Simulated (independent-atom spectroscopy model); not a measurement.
## Tl₂SnAs₂S₆: neutron scattering length density

Material: Tl₂SnAs₂S₆, density 5.217 g/cm³ (from a cell in the Crystallography Open Database). Calculated from tabulated bound coherent scattering lengths (real part) and cross sections, with absorption scaled as 1/v; nuclear scattering only.

Input settings:

```yaml
task: "neutron"
elements: ["Tl", "Sn", "As", "S"]
counts: [2, 1, 2, 6]
density: 5.217   # g/cm^3
wavelength: 0.5   # A
hydrogen: "none present"
```

Wavelength 0.5 Å.

| Item | Value |
| --- | --- |
| Scattering length density | 1.95 × 10⁻⁶ Å⁻² |
| Critical q | 0.00990 Å⁻¹ |
| Absorption coefficient | 0.0198 cm⁻¹ |
| Incoherent coefficient | 0.00218 cm⁻¹ |
| N × coherent cross section (no crystal structure) | 0.149 cm⁻¹ |
| 1/e length, absorption and incoherent | 456 mm |
| X-ray scattering length density at Cu Kα (rₑNΣf₁, Henke) | 37.3 × 10⁻⁶ Å⁻² |
